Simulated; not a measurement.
Input and command of a plane-wave DFT calculation:

```yaml
crystal:
  lattice:
    - [-2.0764705985, -3.596552577, 0.0]
    - [2.0764705985, -3.596552577, 0.0]
    - [0.0, -3.596552577, 20.4239932528]
  atoms:
    - { symbol: In, position: [0.8010992733, 0.8010992733, 0.3978014534] }
    - { symbol: In, position: [-0.03223406, -0.03223406, 0.7311347868] }
    - { symbol: In, position: [0.6344326066, 0.6344326066, 0.0644681201] }
    - { symbol: Ga, position: [0.5507796933, 0.5507796933, 0.8984406135] }
    - { symbol: Ga, position: [0.2174463599, 0.2174463599, 0.2317739468] }
    - { symbol: Ga, position: [0.3841130266, 0.3841130266, 0.5651072801] }
    - { symbol: As, position: [0.6106419211, 0.6106419211, 0.7787161577] }
    - { symbol: As, position: [0.2773085878, 0.2773085878, 0.112049491] }
    - { symbol: As, position: [0.4439752545, 0.4439752545, 0.4453828244] }
    - { symbol: As, position: [0.8655786123, 0.8655786123, 0.2688427754] }
    - { symbol: As, position: [0.032245279, 0.032245279, 0.6021761087] }
    - { symbol: As, position: [0.1989119457, 0.1989119457, 0.935509442] }
basis:
  ecutwfc: 420
kpoints:
  mp_grid: { grid: [13, 13, 3] }
hamiltonian:
  xc: pbesol
scf:
  occupations: { method: gaussian, width: 0.15 }
output:
  forces: true
  stress: true
  eigenvalues: true
```

```bash
dft run input.yaml --threads 2 --pin off --max-ram 5120MiB --backend cpu --events-out ev --progress --plain --runs-dir out
```

Processor: AMD EPYC 9R45 96-Core Processor (Zen 5), 2 threads, on a host shared with other jobs.

Task: Estimate time, memory and problem size.

Result: About 74 s on 2 threads of AMD EPYC 9R45 96-Core Processor (Zen 5) (shared host), peak memory 2.8 GiB. It solves 101 bands at 140 k points (the mesh reduced by symmetry) with about 5887 plane waves, in 9 SCF iterations.
